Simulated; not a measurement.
# Deforming Ti

```yaml
crystal:
  lattice:
    - [-1.62582, 1.62582, 1.62582]
    - [1.62582, -1.62582, 1.62582]
    - [1.62582, 1.62582, -1.62582]
  atoms:
    - { symbol: Ti, position: [0.00000, 0.00000, 0.00000] }
```

Structure from Materials Project entry mp-73 (possibly hypothetical), not relaxed further.

The calculation used DFT, r2SCAN, all-electron LAPW, scalar-relativistic.

Sampling and basis: a Γ-centred 18×18×18 k mesh, Fermi–Dirac smearing of 0.05 eV, basis error target 1 meV/atom, no spin polarisation.

The unchanged cell is at 0.10 GPa.

In a metal, stresses and small energies carry noise from the k mesh.

x, y and z are the Cartesian axes of the cell as listed; fractional coordinates follow a strain, and an engineering shear is twice the off-diagonal strain component.

Task: With this change (equal xy, yz and zx engineering shear strains of -2 %), what becomes of the energy and stress?

Result: Energy change +3 meV/atom; stress change (xx, yy, zz, yz, xz, xy) 0.06, 0.06, 0.06, 0.78, 0.78, 0.78 GPa, compression positive.

With z strained by +1 % at fixed volume: energy change under 1 meV/atom; stress change (xx, yy, zz, yz, xz, xy) -0.11, -0.11, 0.26, 0.00, 0.00, 0.00 GPa, compression positive.

Timing: 3 timed runs behind this took 9.6 to 26 s of wall time each, on one thread of Arm Neoverse V2. Launch command: `dft run input.yaml --threads 1 --pin off --max-ram 2048MiB --backend cpu --events-out ev --progress --plain --runs-dir out`. The hosts were shared, and the program was a development build.
